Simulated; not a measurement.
Input, command and steps of a relaxation.

```yaml
crystal:
  lattice:
    - [2.8213406941, 0.0, 0.0]
    - [0.0, 2.8213406941, 0.0]
    - [0.0, 0.0, 8.7805393476]
  atoms:
    - { symbol: Ti, position: [0.0, 0.5, 0.610027965] }
    - { symbol: Ti, position: [0.5, 0.0, 0.389972035] }
    - { symbol: Cd, position: [0.0, 0.5, 0.1333253807] }
    - { symbol: Cd, position: [0.5, 0.0, 0.8666746193] }
basis:
  ecutwfc: 420
kpoints:
  mp_grid: { grid: [14, 14, 6] }
hamiltonian:
  xc: pbe
scf:
  occupations: { method: gaussian, width: 0.1 }
output:
  forces: true
  stress: true
  eigenvalues: true
relax:
  adjacent_minimum: "off"
  f_tol: 0.01
  max_steps: 30
  cell: { stress_tol: 0.1, fix: [volume] }
```

```bash
dft run input.yaml --threads 1 --pin off --max-ram 2560MiB --backend cpu --events-out ev --progress --plain --runs-dir out
```

The calculation used DFT PBE, scalar-relativistic, plane waves, PAW.

The volume is held at 0.91 times that of the relaxed cell.

Of 6 frames 5 are shown, positions in Å and forces in eV/Å; the SCF threshold varies from step to step. Steps run on the plane waves of an earlier cell, with a Pulay correction in the pressure. The basis is chosen afresh for the last frame, the zero of the energies, and at times for earlier ones too; energy and pressure step there, also at an unchanged geometry. The mark taken_back stands on steps that the optimiser undid.

```xyz
4
Lattice="2.8213 0.0000 0.0000 0.0000 2.8213 0.0000 0.0000 0.0000 8.7805" Properties=species:S:1:pos:R:3:forces:R:3 pbc="T T T" step=1 free_energy_over_end_meV_per_atom=0.31 pressure_GPa=9.80
Ti    0.0000    1.4107    5.3564    0.0000    0.0000    0.1157
Ti    1.4107    0.0000    3.4242    0.0000    0.0000   -0.1157
Cd    0.0000    1.4107    1.1707    0.0000    0.0000   -0.0229
Cd    1.4107    0.0000    7.6099    0.0000    0.0000    0.0229
4
Lattice="2.8241 0.0000 0.0000 0.0000 2.8241 0.0000 0.0000 0.0000 8.7631" Properties=species:S:1:pos:R:3:forces:R:3 pbc="T T T" step=2 free_energy_over_end_meV_per_atom=0.45 pressure_GPa=9.46 taken_back
Ti    0.0000    1.4121    5.3646    0.0000    0.0000   -0.1010
Ti    1.4121    0.0000    3.3986    0.0000    0.0000    0.1010
Cd    0.0000    1.4121    1.1511    0.0000    0.0000    0.0775
Cd    1.4121    0.0000    7.6121    0.0000    0.0000   -0.0775
4
Lattice="2.8232 0.0000 0.0000 0.0000 2.8232 0.0000 0.0000 0.0000 8.7689" Properties=species:S:1:pos:R:3:forces:R:3 pbc="T T T" step=3 free_energy_over_end_meV_per_atom=0.02 pressure_GPa=9.65
Ti    0.0000    1.4116    5.3585    0.0000    0.0000   -0.0058
Ti    1.4116    0.0000    3.4104    0.0000    0.0000    0.0058
Cd    0.0000    1.4116    1.1660    0.0000    0.0000   -0.0230
Cd    1.4116    0.0000    7.6029    0.0000    0.0000    0.0230
4
Lattice="2.8235 0.0000 0.0000 0.0000 2.8235 0.0000 0.0000 0.0000 8.7673" Properties=species:S:1:pos:R:3:forces:R:3 pbc="T T T" step=4 free_energy_over_end_meV_per_atom=0.00 pressure_GPa=9.62
Ti    0.0000    1.4117    5.3578    0.0000    0.0000    0.0023
Ti    1.4117    0.0000    3.4095    0.0000    0.0000   -0.0023
Cd    0.0000    1.4117    1.1617    0.0000    0.0000    0.0123
Cd    1.4117    0.0000    7.6056    0.0000    0.0000   -0.0123
4
Lattice="2.8243 0.0000 0.0000 0.0000 2.8243 0.0000 0.0000 0.0000 8.7620" Properties=species:S:1:pos:R:3:forces:R:3 pbc="T T T" step=6 free_energy_over_end_meV_per_atom=0.00 pressure_GPa=9.63
Ti    0.0000    1.4122    5.3545    0.0000    0.0000    0.0006
Ti    1.4122    0.0000    3.4075    0.0000    0.0000   -0.0006
Cd    0.0000    1.4122    1.1623    0.0000    0.0000   -0.0005
Cd    1.4122    0.0000    7.5997    0.0000    0.0000    0.0005
```

Run time: the PBE fixed-volume relaxation behind this (4 atoms in its input) took 1.7 min on one thread (processor not recorded). The program was a development build.
